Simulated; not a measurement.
Crystal: TiPt.

```
CELL_PARAMETERS angstrom
3.19200 0.00000 0.00000
0.00000 3.19200 0.00000
0.00000 0.00000 3.19200
ATOMIC_POSITIONS crystal
Pt 0.00000 0.00000 0.00000
Ti 0.50000 0.50000 0.50000
```

| Item | Value |
| --- | --- |
| Program | unnamed code |
| Task | relaxation of cell and atoms |
| Functional | PBE0 |
| Potentials or basis | built-in PAW |
| Cutoff | 420 eV (not typed: the program's choice for these potentials) |
| k mesh | 4 × 4 × 4 |
| Occupations | fermi-dirac, width 0.05 eV |
| Spin | no spin polarisation |

At the start: volume 16.26 Å³/atom.

Task: Where does the relaxation end?

Result: It ends after 4 steps and the volume is 15.78 Å³/atom (-3.0 %); space group Pm-3m (No. 221, to 0.05 Å).

Step by step:
```tsv
step	energy change (eV)	largest force (eV/Å)	volume (Å³)
1	0.0000	0.0000	32.52
2	-0.0189	0.0000	31.65
3	-0.0191	0.0000	31.56
4	-0.0187	0.0000	31.56
```

Final structure:
```
CELL_PARAMETERS angstrom
3.16003 0.00000 0.00000
0.00000 3.16003 0.00000
0.00000 0.00000 3.16003
ATOMIC_POSITIONS crystal
Pt 0.00000 0.00000 0.00000
Ti 0.50000 0.50000 0.50000
```

Caveat: the k mesh is coarse (spacing up to 0.49 Å⁻¹), so the values aren't converged, least of all with exact exchange; the plane-wave basis is chosen anew once the cell has moved, so the energies of steps on either side of that aren't comparable; the PAW data sets come from PBE, with cores solved anew for the run's functional, which leaves a small shift of forces and pressure.

The PBE0 cell relaxation behind this (2 atoms in its input) took 57 s (wall time) on one NVIDIA H100 GPU, with 2 threads of AMD EPYC 7R13 (Zen 3). The host was shared, and the program was a development build.
